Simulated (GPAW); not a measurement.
# Te2Pt (Moncheite) (P-3m1) in GPAW: a series of runs, part 2 of 2

GPAW 26.7.0. Earlier steps stand in the parts before.

**3. Equation of state, LDA**

The input, run.py:

```python
from ase import Atoms
from ase.eos import EquationOfState
from ase.io import Trajectory
from ase.units import GPa
from gpaw import GPAW, PW

atoms = Atoms(['Pt', 'Te', 'Te'],
              cell=[[4.01, 0.0, 0.0],
                    [-2.005, 3.4727618692, 0.0],
                    [0.0, 0.0, 5.201]],
              scaled_positions=[[0.0, 0.0, 0.0],
                                [0.6666666667, 0.3333333333, 0.75],
                                [0.3333333333, 0.6666666667, 0.25]],
              pbc=True)

traj = Trajectory('eos.traj', 'w')
volumes, energies = [], []
for x in [0.94, 0.96, 0.98, 1.0, 1.02, 1.04, 1.06]:
    a = atoms.copy()
    a.set_cell(atoms.cell * x**(1 / 3), scale_atoms=True)
    calc = GPAW(mode=PW(600),
                xc='LDA',
                kpts={'size': (6, 6, 4), 'gamma': True},
                occupations={'name': 'fermi-dirac', 'width': 0.05},
                nbands=26,
                convergence={'density': 1e-05, 'energy': 1e-05},
                maxiter=150,
                txt=f'eos-{x:.2f}.txt')
    a.calc = calc
    energies.append(a.get_potential_energy(force_consistent=True))
    volumes.append(a.get_volume())
    p = -a.get_stress()[:3].mean() / GPa
    calc.write(f'eos-{x:.2f}.gpw')
    traj.write(a)
    print(f'{x:.2f} {volumes[-1]:10.4f} A^3 {energies[-1]:14.6f} eV {p:9.3f} GPa', flush=True)

v0, e0, B = EquationOfState(volumes, energies, eos='birchmurnaghan').fit()
print(f'V0 = {v0:.4f} A^3, E0 = {e0:.6f} eV, B0 = {B / GPa:.2f} GPa')
```

Potentials or basis: the program's PAW data sets (release 1.2.1) made for this functional, pw.

Launch:

```console
$ OMP_NUM_THREADS=1 python run.py
```

Log:

```text
__  _  _
 | _ |_)|_||  |
 |__||  | ||/\| - 26.7.0

Input parameters:
  mode=PW(ecut=600.0),
  convergence={'density': 1e-05, 'energy': 1e-05},
  kpts=MonkhorstPack(size=(6, 6, 4), gamma=True),
  maxiter=150,
  nbands=26,
  occupations=Occupations(name='fermi-dirac', width=0.05),
  xc=XC(name='LDA')

Diagonalizing LCAO Hamiltonian
Converting LCAO to pw mode

             Te

         Te

       Pt

Atoms  # Å, Bohr magnetons
|   | symbol |         x |        y |        z |    initial magnetic moments |
|---|--------|-----------|----------|----------|-----------------------------|
| 0 |     Pt |  0.000000 | 0.000000 | 0.000000 | ( 0.0000,  0.0000,  0.0000) |
| 1 |     Te |  1.964070 | 1.133956 | 3.821121 | ( 0.0000,  0.0000,  0.0000) |
| 2 |     Te | -0.000000 | 2.267913 | 1.273707 | ( 0.0000,  0.0000,  0.0000) |

Unit cell  # Å
| periodic |         x |        y |        z |  lengths |     angles |
|----------|-----------|----------|----------|----------|------------|
|      yes |  3.928140 | 0.000000 | 0.000000 | 3.928140 |  90.000000 |
|      yes | -1.964070 | 3.401869 | 0.000000 | 3.928140 |  90.000000 |
|      yes |  0.000000 | 0.000000 | 5.094827 | 5.094827 | 120.000000 |

Number of symmetries: 12
Symmetry operations  # r_c * U_cc + t_c -> r_c
|    | kind |            matrix            |
|----|------|------------------------------|
|  0 |  σ   |  1, 1, 0,  0,-1, 0,  0, 0, 1 |
|  1 |  S6  |  1, 1, 0, -1, 0, 0,  0, 0,-1 |
|  2 |  E   |  1, 0, 0,  0, 1, 0,  0, 0, 1 |
|  3 |  C2  |  1, 0, 0, -1,-1, 0,  0, 0,-1 |
|  4 |  C2  |  0, 1, 0,  1, 0, 0,  0, 0,-1 |
|  5 |  C3  |  0, 1, 0, -1,-1, 0,  0, 0, 1 |
|  6 |  S6  |  0,-1, 0,  1, 1, 0,  0, 0,-1 |
|  7 |  σ   |  0,-1, 0, -1, 0, 0,  0, 0, 1 |
|  8 |  σ   | -1, 0, 0,  1, 1, 0,  0, 0, 1 |
|  9 |  i   | -1, 0, 0,  0,-1, 0,  0, 0,-1 |
| 10 |  C3  | -1,-1, 0,  1, 0, 0,  0, 0, 1 |
| 11 |  C2  | -1,-1, 0,  0, 1, 0,  0, 0,-1 |

BZ-sampling:
  Number of BZ points: 144
  Number of IBZ points: 24

  Monkhorst-Pack size: [6, 6, 4]
  Monkhorst-Pack shift: [0.08333333333333333, 0.08333333333333333, 0.125]

K-points  # in reciprocal-cell coordinates
|     |                                coordinates |     weight |
|-----|--------------------------------------------|------------|
|   0 | (  0.00000000,   0.00000000,   0.00000000) | 0.00694444 |
|   1 | (  0.00000000,   0.00000000,   0.25000000) | 0.01388889 |
|   2 | (  0.00000000,   0.00000000,   0.50000000) | 0.00694444 |
|   3 | (  0.16666667,   0.00000000,  -0.25000000) | 0.04166667 |
|   4 | (  0.16666667,   0.00000000,   0.00000000) | 0.04166667 |
|   5 | (  0.16666667,   0.00000000,   0.25000000) | 0.04166667 |
|   6 | (  0.16666667,   0.00000000,   0.50000000) | 0.04166667 |
|   7 | (  0.33333333,  -0.16666667,   0.00000000) | 0.04166667 |
|   8 | (  0.33333333,  -0.16666667,   0.25000000) | 0.08333333 |
|   9 | (  0.33333333,  -0.16666667,   0.50000000) | 0.04166667 |
| ... |                                            |            |
|  23 | (  0.50000000,   0.50000000,   0.50000000) | 0.02083333 |

Plane wave coefficients: 2312
Cutoff: 600.0 eV

Spin-components: 1 (collinear spins)
Bands:           26
Projectors:      16
Spin-degeneracy: 2
Datatype:        complex128

Parallelization:
  kpt:    1
  domain: 1
  band:   1

Density:
  Valence electrons: 28.0
  Components: 1
  Grid points: [24 24 30]
  Charge: 0.0  # |e|

Potential:
  Grid points: [24 24 30]

species:
  Pt:
    name:    Platinum
    Z:       78.0
    valence: 16
    core:    62
    charge:  0.0  # [|e|]
    compensation charges:
      type: gauss
      rc: 0.41  # [Å]
      lmax: 2
    cutoffs:
      filter: 2.26  # [Å]
      core: 2.26  # [Å]
    projectors
    | kind |    occ | energy [eV] | rcut [Å] |
    |------|--------|-------------|----------|
    |   6s |  1.000 |      -5.930 |    1.307 |
    |   5p |  6.000 |     -56.318 |    1.371 |
    |   6p |  0.000 |      -0.962 |    1.371 |
    |   5d |  9.000 |      -6.387 |    1.307 |
    |    s |        |      21.281 |    1.307 |
    |    d |        |      20.825 |    1.307 |

    Using partial waves for Pt as LCAO basis

  Te:
    name:    Tellurium
    Z:       52.0
    valence: 6
    core:    46
    charge:  0.0  # [|e|]
    compensation charges:
      type: gauss
      rc: 0.36  # [Å]
      lmax: 2
    cutoffs:
      filter: 2.09  # [Å]
      core: 3.17  # [Å]
    projectors
    | kind |    occ | energy [eV] | rcut [Å] |
    |------|--------|-------------|----------|
    |   5s |  2.000 |     -15.337 |    1.180 |
    |   5p |  4.000 |      -6.113 |    1.196 |
    |    s |        |      11.875 |    1.180 |
    |    p |        |      21.098 |    1.196 |
    |    d |        |       0.000 |    1.238 |

    Using partial waves for Te as LCAO basis

Reference energy: -869371.741155  # eV

eigensolver:
  PPCG
  Converge bands: occupied
  niter=2

density mixing:
  MSR1-Mixer
  Pratt-step length: 0.05
  Maximum mixing coefficient: 0.75
  Old densities: 10
  SVD Regularization: 0.005
  Good broyden scale: 1.0
  Trust region scale: 1.0
  Backstep threshold: 4.0
  History deletion threshold: 6.0
  Fourier metric: weight=20.0, sigma=0.015

occupation numbers:
  Fermi-Dirac:
    width: 0.0500  # eV

poisson solver:
  ecut: 4800.0  # eV

xc functional:
  name: None

convergence criteria:
- Maximum integral of absolute [dens]ity change: 1e-05 electrons / valence electron
- Maximum [total energy] change in last 3 cyles: 1e-05 eV / valence electron
- Maximum integral of absolute [eigenst]ate change: 4e-08 eV^2 / valence electron
maximum number of iterations: 150

SCF iterations
|iter     | |      energy | eigst |  dens |
|---------|-|-------------|-------|-------|
|iter:   1| |  -17.453622 | +0.31 |       |
|iter:   2| |  -17.293862 | -1.84 | -1.15 |
|iter:   3| |  -16.864896 | -2.14 | -1.19 |
|iter:   4| |  -16.811748 | -3.30 | -1.60 |
|iter:   5| |  -16.803203 | -3.77 | -2.06 |
|iter:   6| |  -16.802784 | -4.76 | -2.65 |
|iter:   7| |  -16.802755 | -5.47 | -3.14 |
|iter:   8| |  -16.802763c| -6.74 | -3.82 |
|iter:   9| |  -16.802763c| -7.48c| -4.63 |
|iter:  10| |  -16.802764c| -7.74c| -4.95 |
|iter:  11| |  -16.802764c| -8.33c| -6.13c|

Converged in 11 steps
Energy contributions relative to reference atoms: (reference = -869371.741155)

Energy contributions:
  Kinetic:          30.997404
  Coulomb:         -27.903577
  Zero:             -0.539508
  External:          0.000000
  Xc:              -19.353392
  Entropy:          -0.007385
  Spinorbit:         0.000000
  ----------------------------
  Free energy:     -16.806457
  Extrapolated:    -16.802764

dipole moment: (-6.783299, -11.749019, -17.595979)  # |e|*Ang

Fermi level: 9.618
Eigenvalues  # (at kpt = [0.000, 0.000, 0.000])
| band index |      eig [eV] | occ [0-2] |
|------------|---------------|-----------|
|          0 |       -44.441 |     2.000 |
|        ... |               |           |
|          5 |         2.165 |     2.000 |
|          6 |         2.982 |     2.000 |
|          7 |         2.982 |     2.000 |
|          8 |         5.178 |     2.000 |
|          9 |         5.178 |     2.000 |
|         10 |         6.636 |     2.000 |
[... 8 lines left out ...]
|         19 |        15.476 |     0.000 |
|         20 |        19.014 |     0.000 |
|        ... |               |           |
|         25 |        19.838 |     0.000 |

No gap
No difference between direct/indirect transitions

Stress tensor  # eV/Ang^3
|         x |         y |         z |
|-----------|-----------|-----------|
| -0.063553 |  0.000000 |  0.000000 |
|  0.000000 | -0.063553 |  0.000000 |
|  0.000000 | -0.000000 | -0.045977 |

# Writing to eos-0.94.gpw (mode='')
```

eos-0.96.txt:

```text
SCF iterations
|iter     | |      energy | eigst |  dens |
|---------|-|-------------|-------|-------|
|iter:   1| |  -17.511088 | +0.30 |       |
|iter:   2| |  -17.351938 | -1.84 | -1.15 |
|iter:   3| |  -16.933214 | -2.14 | -1.19 |
|iter:   4| |  -16.880743 | -3.29 | -1.59 |
|iter:   5| |  -16.872505 | -3.78 | -2.05 |
[... 44 lines left out ...]
|         19 |        15.137 |     0.000 |
|         20 |        18.624 |     0.000 |
|        ... |               |           |
|         25 |        19.462 |     0.000 |

No gap
No difference between direct/indirect transitions

Stress tensor  # eV/Ang^3
|         x |         y |         z |
|-----------|-----------|-----------|
| -0.041799 |  0.000000 |  0.000000 |
|  0.000000 | -0.041799 | -0.000000 |
|  0.000000 | -0.000000 | -0.030828 |

# Writing to eos-0.96.gpw (mode='')
```

Results:

- Equilibrium volume: 24.33 Å³/atom
- Bulk modulus at fixed shape and positions: 112 GPa
- Pressure derivative of the bulk modulus: 5.0

Energy against volume, from the lowest point:
| volume (Å³/atom) | energy (meV/atom) |
| --- | --- |
| 22.694 | 43.71 |
| 23.177 | 20.57 |
| 23.660 | 6.33 |
| 24.143 | 0.00 |
| 24.626 | 0.68 |
| 25.108 | 7.59 |
| 25.591 | 20.04 |

Caveat: the cell was scaled at fixed shape and fractional positions, which overstates the stiffness of a crystal with free parameters, most of all of layers and chains.
